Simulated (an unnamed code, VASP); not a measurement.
**TiSe2 in VASP and in the unnamed code**

Contents of INCAR:

```
SYSTEM = TiSe2
ALGO = Normal
EDIFF = 1E-7
ENCUT = 600
GGA = PE
ISIF = 2
ISMEAR = -1
LASPH = .True.
LCHARG = .False.
LMAXMIX = 4
LREAL = .False.
LWAVE = .False.
NBANDS = 19
NELM = 60
PREC = Accurate
SIGMA = 0.05
```

File KPOINTS:

```
k-points
0
Gamma
  9 9 5
  0 0 0
```

POSCAR

```
TiSe2
1.0
    3.5360000000      0.0000000000      0.0000000000
   -1.7680000000      3.0622658278      0.0000000000
    0.0000000000      0.0000000000      6.0040000000
Se Ti
2 1
Direct
    0.6666666667      0.3333333333      0.7448000000
    0.3333333333      0.6666666667      0.2552000000
    0.0000000000      0.0000000000      0.0000000000
```

The input KPOINTS_OPT:

```
path GMKGALHA,LM,KH
20
line-mode
reciprocal
 0.0000000000  0.0000000000  0.0000000000  G
 0.5000000000  0.0000000000  0.0000000000  M

 0.5000000000  0.0000000000  0.0000000000  M
 0.3333333333  0.3333333333  0.0000000000  K

 0.3333333333  0.3333333333  0.0000000000  K
 0.0000000000  0.0000000000  0.0000000000  G

 0.0000000000  0.0000000000  0.0000000000  G
 0.0000000000  0.0000000000  0.5000000000  A

 0.0000000000  0.0000000000  0.5000000000  A
 0.5000000000  0.0000000000  0.5000000000  L

 0.5000000000  0.0000000000  0.5000000000  L
 0.3333333333  0.3333333333  0.5000000000  H

 0.3333333333  0.3333333333  0.5000000000  H
 0.0000000000  0.0000000000  0.5000000000  A

 0.5000000000  0.0000000000  0.5000000000  L
 0.5000000000  0.0000000000  0.0000000000  M

 0.3333333333  0.3333333333  0.0000000000  K
 0.3333333333  0.3333333333  0.5000000000  H
```

input.yaml

```yaml
crystal:
  lattice:
    - [3.536, 0.0, 0.0]
    - [-1.768, 3.0622658278, 0.0]
    - [0.0, 0.0, 6.004]
  atoms:
    - { symbol: Se, position: [0.6666666667, 0.3333333333, 0.7448] }
    - { symbol: Se, position: [0.3333333333, 0.6666666667, 0.2552] }
    - { symbol: Ti, position: [0.0, 0.0, 0.0] }
hamiltonian:
  xc: pbe
  pseudopotentials: { kind: paw }
kpoints:
  mp_grid: { grid: [9, 9, 5] }
  band_path:
    path:
      - [[0.0, 0.0, 0.0], [0.5, 0.0, 0.0], [0.3333333333, 0.3333333333, 0.0], [0.0, 0.0, 0.0], [0.0, 0.0, 0.5], [0.5, 0.0, 0.5], [0.3333333333, 0.3333333333, 0.5], [0.0, 0.0, 0.5]]
      - [[0.5, 0.0, 0.5], [0.5, 0.0, 0.0]]
      - [[0.3333333333, 0.3333333333, 0.0], [0.3333333333, 0.3333333333, 0.5]]
    npoints: 14
scf:
  occupations: { method: fermi_dirac, width: 0.05 }
  n_extra_bands: 7
output:
  forces: true
  stress: true
  eigenvalues: true
  fatbands: false
  write_density: true
  write_potential: true
  elf: true
  volumetric_format: npy
```

Alike in both runs: task band structure; functional PBE; k mesh 9 × 9 × 5; occupations fermi-dirac, width 0.05 eV; no spin polarisation.

|  | VASP | unnamed code |
| --- | --- | --- |
| version | VASP 6.6.1 | unnamed code |
| potentials or method | VASP PAW PBE potentials, release 64 (Se_GW, Ti_sv_GW) | unnamed-code PAW |
| plane-wave cutoff (eV) | 600 | 420 |
| valence electrons in the cell | 24 | 44 |

VASP gave:

* gap on the k mesh at the Fermi level (eV): none
* pressure (GPa): 1.2
* largest component of the traceless stress (GPa): 0.80
* rms of the force components (eV/Å): 0.037

Which values does the unnamed code return?

gap on the k mesh at the Fermi level (eV): none; pressure (GPa): 1.5; largest component of the traceless stress (GPa): 0.79; rms of the force components (eV/Å): 0.034.

Atom by atom the forces differ by 0.003 eV/Å (rms over components). A gap of «none» marks a metal or a gap that the smearing closes. The functional is the same, so the differences come from potentials, cutoffs and numerics. The two sets of potentials don't hold the same shells in valence.

Caveats: this functional lacks dispersion, which binds the layers, so the pressure and a relaxed spacing across them are unreliable.

Run times:

|  | VASP | unnamed code |
| --- | --- | --- |
| wall time | not given | 20 s |
| run on | 1 core | 2 threads |
| processor | Intel Xeon Platinum 8375C (Ice Lake) | Intel Xeon at 2.5 GHz (Skylake/Cascade Lake) |
| launch command | `mpirun -np 1 vasp_std > vasp.out` | `dft run input.yaml --threads 2 --pin off --max-ram 5632MiB --backend cpu --events-out ev --progress --plain --runs-dir out` |

Each run was timed once on a shared host, so it is rough. A run may also have computed things that aren't shown. The unnamed code was a development build.
